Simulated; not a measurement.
A plane-wave DFT run (scalar-relativistic PAW potentials unless the input names others): input and command.

```yaml
crystal:
  lattice:
    - [0.0, 2.0731765137, 2.0731765137]
    - [2.0731765137, 0.0, 2.0731765137]
    - [2.0731765137, 2.0731765137, 0.0]
  atoms:
    - { symbol: Cr, position: [0.0, 0.0, 0.0], spin: 2.34 }
    - { symbol: "N", position: [0.5, 0.5, 0.5] }
basis:
  ecutwfc: "600 eV"
kpoints:
  mp_grid: { grid: [18, 18, 18] }
hamiltonian:
  xc: pbe
scf:
  occupations: { method: tetrahedron }
output:
  forces: true
  eigenvalues: true
  stress: true
magnetization:
  spin_polarized: true
```

```bash
dft run input.yaml --threads 1 --pin off --max-ram 2560MiB --backend cpu --events-out ev --progress --plain --runs-dir out
```

Abridged log:
```
Warning: output.forces, output.stress, relax.cell or npt_langevin: where a Kohn–Sham band that disperses or a degenerate level is filled in part under the method tetrahedron, the forces or the stress that this run publishes need not agree with its energy (scf.occupations.method in the input reference, under Limitations); prefer a smearing scheme for the forces or the stress
Pseudopotentials: kind: paw
Pseudopotential: Cr, paw, valence charge 14, recommended cutoff 420 eV (normal)
Pseudopotential: N, paw, valence charge 5, recommended cutoff 420 eV (normal)
Functional definition: PBE
Crystal: 2 atoms, lattice volume = 17.821 Å³
Basis set: ecut = 600 eV, 609 PW (Γ), exchange–correlation on 48×48×48 points (8 copies of the dense FFT grid, shifted against one another)
Bands: 15, of which v1, the nominal top of the filled ones, is band 10 counted from 1 (9 counted from 0)
Symmetry: 48 space group operations
Space group: Fm-3m (ITA 225), of the structure as read, at distance tolerance 2.6e-5 Å
Magnetic group: BNS 225.116 (UNI 1618), of the structure as read, at distance tolerance 2.6e-5 Å
k-points: 195 of 5832
Initial density: superposition of atomic densities (chi_scale 0.1, normalization cell, long waves kept (reshape's long-wave potential 0.00 eV rms))
Starting moments: Σ|m| = 2.34 μB on 1 of 2 sites
Initial wavefunctions: pseudopotential atomic-orbital guess
Functional: x = pbe(κ = 0.804, μ = 0.21951497), c = pbe(β = 0.06672455)
SCF iter   1: F=—  HF=-3763.313449 eV  |F-HF|=—  |Δ(HF+E_count)|=         —  Δρ=1.31e-1 (↑1.31e-1 ↓6.52e-2) dr2=6.32e0  dr2_m=4.42e-1  M=1.877 μB ∫|m|=1.900 μB  β_m=0.30  ethr=3.10e-3  ⟨swp⟩=3.5  Hψ=24892  notcnv=0
SCF iter   2: F=—  HF=-3762.382182 eV  |F-HF|=—  |Δ(HF+E_count)|=   9.31e-1  Δρ=4.15e-2 (↑4.15e-2 ↓3.03e-2) dr2=5.87e-1  dr2_m=7.76e-2  M=2.012 μB ∫|m|=2.086 μB  β_m=0.30  ethr=3.10e-3  ⟨swp⟩=3.0  Hψ=13917  notcnv=0  defer=374
SCF iter   3: F=—  HF=-3762.348795 eV  |F-HF|=—  |Δ(HF+E_count)|=   3.34e-2  Δρ=2.01e-2 (↑2.01e-2 ↓1.99e-2) dr2=5.37e-2  dr2_m=2.58e-2  M=2.088 μB ∫|m|=2.184 μB  β_m=1.00  ethr=3.09e-3  ⟨swp⟩=2.0  Hψ=9722  notcnv=0  defer=352
SCF iter   4: F=—  HF=-3762.386247 eV  |F-HF|=—  |Δ(HF+E_count)|=   3.75e-2  Δρ=1.04e-2 (↑6.14e-3 ↓1.04e-2) dr2=2.39e-2  dr2_m=6.12e-3  M=2.177 μB ∫|m|=2.270 μB  β_m=1.00  ethr=2.83e-4  ⟨swp⟩=2.5  Hψ=11566  notcnv=0  defer=351
SCF iter   5: F=—  HF=-3762.391752 eV  |F-HF|=—  |Δ(HF+E_count)|=   5.50e-3  Δρ=7.84e-3 (↑7.84e-3 ↓4.99e-3) dr2=1.65e-3  dr2_m=6.56e-3  M=2.255 μB ∫|m|=2.346 μB  β_m=1.00  ethr=1.26e-4  ⟨swp⟩=2.5  Hψ=9545  notcnv=0  defer=355
SCF iter   6: F=—  HF=-3762.399079 eV  |F-HF|=—  |Δ(HF+E_count)|=   7.33e-3  Δρ=4.15e-3 (↑4.15e-3 ↓3.08e-3) dr2=2.99e-4  dr2_m=2.01e-3  M=2.304 μB ∫|m|=2.387 μB  β_m=1.00  ethr=8.66e-6  ⟨swp⟩=2.7  Hψ=9934  notcnv=0  defer=352
SCF iter   7: F=—  HF=-3762.406910 eV  |F-HF|=—  |Δ(HF+E_count)|=   7.83e-3  Δρ=2.68e-3 (↑2.68e-3 ↓2.46e-3) dr2=9.59e-6  dr2_m=1.07e-3  M=2.340 μB ∫|m|=2.418 μB  β_m=1.00  ethr=1.57e-6  ⟨swp⟩=2.6  Hψ=11089  notcnv=0  defer=352
SCF iter   8: F=—  HF=-3762.413012 eV  |F-HF|=—  |Δ(HF+E_count)|=   6.10e-3  Δρ=2.29e-3 (↑2.29e-3 ↓2.05e-3) dr2=1.77e-5  dr2_m=7.61e-4  M=2.371 μB ∫|m|=2.444 μB  β_m=0.30  ethr=5.05e-8  ⟨swp⟩=3.2  Hψ=12727  notcnv=0  defer=352
Mixer restart at iter 8: flushing history
spin-set hold released at iteration 8 (site moments contracting): the magnetisation degrees of freedom join the quasi-Newton model from the next iteration; the mixer history was flushed
SCF iter   9: F=—  HF=-3762.418443 eV  |F-HF|=—  |Δ(HF+E_count)|=   5.43e-3  Δρ=3.07e-3 (↑3.07e-3 ↓2.68e-3) dr2=3.12e-5  dr2_m=1.34e-3  M=2.390 μB ∫|m|=2.459 μB  β_m=0.43  ethr=5.05e-8  ⟨swp⟩=3.2  Hψ=12379  notcnv=0  defer=348
SCF iter  10: F=—  HF=-3762.425866 eV  |F-HF|=—  |Δ(HF+E_count)|=   7.42e-3  Δρ=3.02e-3 (↑2.57e-3 ↓3.02e-3) dr2=1.50e-4  dr2_m=1.25e-3  M=2.451 μB ∫|m|=2.510 μB  β_m=0.78  ethr=5.05e-8  ⟨swp⟩=3.7  Hψ=14609  notcnv=0  defer=344
SCF iter  11: F=—  HF=-3762.429120 eV  |F-HF|=—  |Δ(HF+E_count)|=   3.25e-3  Δρ=5.72e-3 (↑5.72e-3 ↓3.02e-3) dr2=1.31e-2  dr2_m=4.17e-4  M=2.506 μB ∫|m|=2.563 μB  β_m=0.50  ethr=5.05e-8  ⟨swp⟩=4.2  Hψ=16567  notcnv=0  defer=329  recentre
SCF iter  12: F=—  HF=-3762.426834 eV  |F-HF|=—  |Δ(HF+E_count)|=   2.29e-3  Δρ=1.29e-4 (↑1.18e-4 ↓1.29e-4) dr2=6.60e-7  dr2_m=1.92e-6  M=2.506 μB ∫|m|=2.560 μB  β_m=0.52  ethr=5.05e-8  ⟨swp⟩=4.1  Hψ=16337  notcnv=0  defer=329
SCF iter  13: F=—  HF=-3762.426844 eV  |F-HF|=—  |Δ(HF+E_count)|=   1.07e-5  Δρ=1.06e-4 (↑1.06e-4 ↓7.33e-5) dr2=4.12e-7  dr2_m=1.11e-6  M=2.506 μB ∫|m|=2.560 μB  β_m=0.76  ethr=3.48e-9  ⟨swp⟩=2.7  Hψ=11020  notcnv=0  defer=328
SCF iter  14: F=—  HF=-3762.426841 eV  |F-HF|=—  |Δ(HF+E_count)|=   3.05e-6  Δρ=3.73e-5 (↑3.73e-5 ↓3.16e-5) dr2=5.71e-8  dr2_m=1.60e-7  M=2.507 μB ∫|m|=2.561 μB  β_m=0.88  ethr=5.26e-10  ⟨swp⟩=3.7  Hψ=24085  notcnv=0
SCF iter  15: F=-3762.426843 eV  HF=-3762.426843 eV  |F-HF|=1.02e-8  |Δ(HF+E_count)|=   1.10e-6  Δρ=1.24e-5 (↑1.24e-5 ↓2.37e-6) dr2=1.94e-8  dr2_m=6.77e-9  M=2.507 μB ∫|m|=2.561 μB  β_m=0.70  ethr=3.00e-10  ⟨swp⟩=3.8  Hψ=16129  notcnv=0
SCF iter  16: F=-3762.426843 eV  HF=-3762.426843 eV  |F-HF|=6.78e-11  |Δ(HF+E_count)|=   3.04e-7  Δρ=2.84e-6 (↑2.84e-6 ↓1.91e-6) dr2=2.24e-10  dr2_m=8.95e-10  M=2.507 μB ∫|m|=2.561 μB  ethr=1.02e-10  ⟨swp⟩=2.0  Hψ=20700  notcnv=0
SCF 1 converged in 16 iterations: F = -3762.426843 eV  dr2 = 2.24e-10
this state was not tested for a lower state beside it, because cold or Methfessel-Paxton smearing, or corrected tetrahedra, fill the levels in a way that the test cannot read (fill_not_monotonic; see scf.lower_state_search)
SCF converged after 16 iterations
an eigenvalue changed by more than its tolerance at an iteration that met the thresholds in force, so the SCF went on 1 time: the last check found none over its tolerance
Magnetization: 2.5066 μB (10.7533 up, 8.2467 down)
Absolute magnetization: 2.5614 μB (∫|ρ↑−ρ↓|, with the PAW one-centre terms)
Spin contamination: 0.0266 ħ² per cell (⟨S²⟩ above its minimum at these occupations)
Per-site moments (μB) at R_I (Å): [(2.15458081, 0.85518531), (-0.01961188, 0.85518531)]
Free energy (F): -3762.426843 eV
Harris-Foulkes:  -3762.426843 eV  (|F-HF|=6.78e-11)
Internal energy: -3762.426834 eV  (E = F + TS)
E sigma→0 (E₀):  -3762.426843 eV
Entropy (-TS):   -0.000008 eV (-0.004 meV/atom)
Fermi energy:    17.204482 eV
--- Forces (eV/Å), atoms counted from 1 ---
  atom   1  Cr     0.00000000     0.00000000     0.00000000
  atom   2  N      0.00000000     0.00000000     0.00000000
--- Stress (GPa, compression-positive) ---
        0.614604       0.000000       0.000000
        0.000000       0.614604       0.000000
        0.000000       0.000000       0.614604
  P = ⅓ Tr σ = 0.6146 GPa (6.146 kbar)
```

Apart from outputs and empty bands, the input differs from a reference run on usual settings in basis.ecutwfc: 420 → "600 eV"; scf.occupations.width: 0.1 → not typed; scf.occupations.method: "gaussian" → "tetrahedron". The reference, at the same geometry, gave pressure 0.00 GPa, largest force 0.000 eV/Å, no gap on the mesh. This run converged in 16 SCF iterations with an energy at zero smearing 3.84 meV/atom below the reference's, pressure 0.61 GPa, largest force 0.000 eV/Å, no gap on the mesh.

Moments start parallel, and another magnetic order may lie lower. No Hubbard U is used, which oxides and halides of open 3d shells often need for their gap.

The run took 19 s on 1 thread of Arm Neoverse V1, with other jobs on the host, peak memory 0.41 GiB.